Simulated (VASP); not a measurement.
## Cu2O (Cuprite): relaxation of cell and atoms with optB88-vdW

Cu2O (Cuprite):

```
CELL_PARAMETERS angstrom
4.26000 0.00000 0.00000
0.00000 4.26000 0.00000
0.00000 0.00000 4.26000
ATOMIC_POSITIONS crystal
Cu 0.75000 0.25000 0.75000
Cu 0.75000 0.75000 0.25000
Cu 0.25000 0.75000 0.75000
Cu 0.25000 0.25000 0.25000
O 0.50000 0.50000 0.50000
O 0.00000 0.00000 0.00000
```

```yaml
Program: VASP 6.6.1
Task: relaxation of cell and atoms
Functional: optB88-vdW
Potentials_or_basis: VASP PAW PBE potentials, release 64 (Cu, O)
Cutoff: 600 eV
k_mesh: 6 × 6 × 6
Occupations: fermi-dirac, width 0.05 eV
Spin: no spin polarisation
Further_INCAR_settings: ALGO = Normal; EDIFF = 1e-06; IBRION = 2; EDIFFG = -0.005; NSW = 60; ISIF = 3
```

The relaxed volume is 13.21 Å³/atom, the relaxed cell is a = 4.296 Å, b = 4.296 Å, c = 4.296 Å, α = 90.00°, β = 90.00°, γ = 90.00° and the space group after relaxing (to 0.05 Å) is Pn-3m (No. 224). The energy gained by relaxing is 3.0 meV/atom, the ionic steps are 3 and the pressure after relaxing is 0.0 GPa. The band gap on the k mesh is 0.58 eV, direct.

The path:
| step | energy change (eV) | largest force (eV/Å) | pressure (GPa) | volume (Å³) |
| --- | --- | --- | --- | --- |
| 1 | 0.0000 | 0.0000 | 2.90 | 77.31 |
| 2 | -0.0157 | 0.0000 | -1.00 | 79.95 |
| 3 | -0.0179 | 0.0000 | 0.00 | 79.27 |

Final structure:
```
Cu O
1.0
     4.29577    0.00000    0.00000
     0.00000    4.29577    0.00000
     0.00000    0.00000    4.29577
Cu O
4 2
Direct
  0.75000 0.25000 0.75000
  0.75000 0.75000 0.25000
  0.25000 0.75000 0.75000
  0.25000 0.25000 0.25000
  0.50000 0.50000 0.50000
  0.00000 0.00000 0.00000
```

Levels at points of the mesh, in eV from the valence-band top:
```csv
k point,band 26,band 27,band 28,band 29,band 30,band 31
"(0.00, 0.00, 0.00)",0.00,0.00,0.00,0.58,1.48,1.48
"(0.50, 0.00, 0.00)",-1.14,-0.37,-0.37,2.30,2.30,4.36
"(0.50, 0.50, 0.00)",-1.15,-0.62,-0.62,2.03,2.03,3.90
"(0.50, 0.50, 0.50)",-0.55,-0.55,-0.55,2.64,2.64,2.64
```

Run time: 5.4 min on 1 thread of Intel(R) Xeon(R) Platinum 8375C CPU @ 2.90GHz (Ice Lake), with other jobs on the host, peak memory 0.49 GiB.

Caveat: the PAW data sets were made with another functional, which shifts forces and pressure a little. Zero-point motion and thermal expansion aren't in these numbers.
